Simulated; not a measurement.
**WO3 (P4/nmm): zone-centre phonons and dielectric response**

Perturbation theory with PBEsol in a PAW code on the PBEsol cell, ground state and force constants on a 4×4×6 mesh. Calculated for a static, non-magnetic cell.

Space group P4/nmm (No. 129), tetragonal; a = 5.315 Å, c = 3.933 Å in the conventional setting, 13.89 Å³ an atom. W is surrounded by 6 O at 1.75–2.18 Å; O is surrounded by 2 W at 1.90 Å; O is surrounded by 2 W at 1.75–2.18 Å.

```
CELL_PARAMETERS angstrom
5.31468 0.00000 0.00000
0.00000 5.31468 0.00000
0.00000 0.00000 3.93337
ATOMIC_POSITIONS crystal
W 0.50000 0.00000 0.93556
W 0.00000 0.50000 0.06444
O 0.25000 0.75000 0.00000
O 0.75000 0.75000 0.00000
O 0.75000 0.25000 0.00000
O 0.25000 0.25000 0.00000
O 0.50000 0.00000 0.48947
O 0.00000 0.50000 0.51053
```

Optical modes without the longitudinal term (negative means imaginary):
```json
{"ω (cm⁻¹)": "-194", "degeneracy": "2", "IR intensity, summed over the level ((D/Å)²/amu)": "323.89"}
{"ω (cm⁻¹)": "-41", "degeneracy": "1", "IR intensity, summed over the level ((D/Å)²/amu)": "0.00"}
{"ω (cm⁻¹)": "137", "degeneracy": "1", "IR intensity, summed over the level ((D/Å)²/amu)": "0.00"}
{"ω (cm⁻¹)": "240", "degeneracy": "2", "IR intensity, summed over the level ((D/Å)²/amu)": "3.14"}
{"ω (cm⁻¹)": "243", "degeneracy": "2", "IR intensity, summed over the level ((D/Å)²/amu)": "0.00"}
{"ω (cm⁻¹)": "244", "degeneracy": "1", "IR intensity, summed over the level ((D/Å)²/amu)": "0.00"}
{"ω (cm⁻¹)": "308", "degeneracy": "2", "IR intensity, summed over the level ((D/Å)²/amu)": "2.47"}
{"ω (cm⁻¹)": "326", "degeneracy": "1", "IR intensity, summed over the level ((D/Å)²/amu)": "16.31"}
{"ω (cm⁻¹)": "360", "degeneracy": "2", "IR intensity, summed over the level ((D/Å)²/amu)": "0.00"}
{"ω (cm⁻¹)": "415", "degeneracy": "1", "IR intensity, summed over the level ((D/Å)²/amu)": "0.00"}
{"ω (cm⁻¹)": "452", "degeneracy": "1", "IR intensity, summed over the level ((D/Å)²/amu)": "0.00"}
{"ω (cm⁻¹)": "587", "degeneracy": "2", "IR intensity, summed over the level ((D/Å)²/amu)": "218.75"}
{"ω (cm⁻¹)": "789", "degeneracy": "1", "IR intensity, summed over the level ((D/Å)²/amu)": "0.00"}
{"ω (cm⁻¹)": "790", "degeneracy": "1", "IR intensity, summed over the level ((D/Å)²/amu)": "78.02"}
{"ω (cm⁻¹)": "1033", "degeneracy": "1", "IR intensity, summed over the level ((D/Å)²/amu)": "0.19"}
```

2 optical levels at Γ are imaginary (194i, 41i cm⁻¹, printed negative): the cell isn't a minimum and would distort. By the program's warning the force constants, and with them frequencies and ε⁰, aren't converged on this mesh. Of the real levels 6 are infrared active, the strongest at 587 cm⁻¹.

The clamped-ion dielectric constant comes out as 7.81 along x and y, 4.83 along z. Born charges, averaged over directions: W +10.23, O -3.85 to -2.53 e.

For comparison, on the r2SCAN cell the mean ε∞ is 5.82 with r2SCAN (ground state on 4×4×6; least gap 0.94 eV), 6.42 with PBE (ground state on 4×4×6; least gap 0.64 eV).

No spin-orbit coupling is included; it can move band edges with weight on the heavy atoms by tenths of an eV.

Cost: 8 timed runs behind this took 8.5 s to 3.5 min of wall time each (median 35 s), on 4 threads of Arm Neoverse N1. Among them: PBE band structure (8 atoms), 8.5 s; r2SCAN single point (8 atoms), 13 s; PBEsol relaxation (8 atoms), 22 s; PBE relaxation (8 atoms), 27 s; r2SCAN relaxation (8 atoms), 43 s; PBEsol phonon run, 3.1 min. Launch command: `dft run input.yaml --threads 4 --pin off --max-ram 7372MiB --backend cpu --events-out ev --progress --plain --runs-dir out`. This isn't a like-for-like benchmark. The hosts were shared with other jobs. The program was a development build.
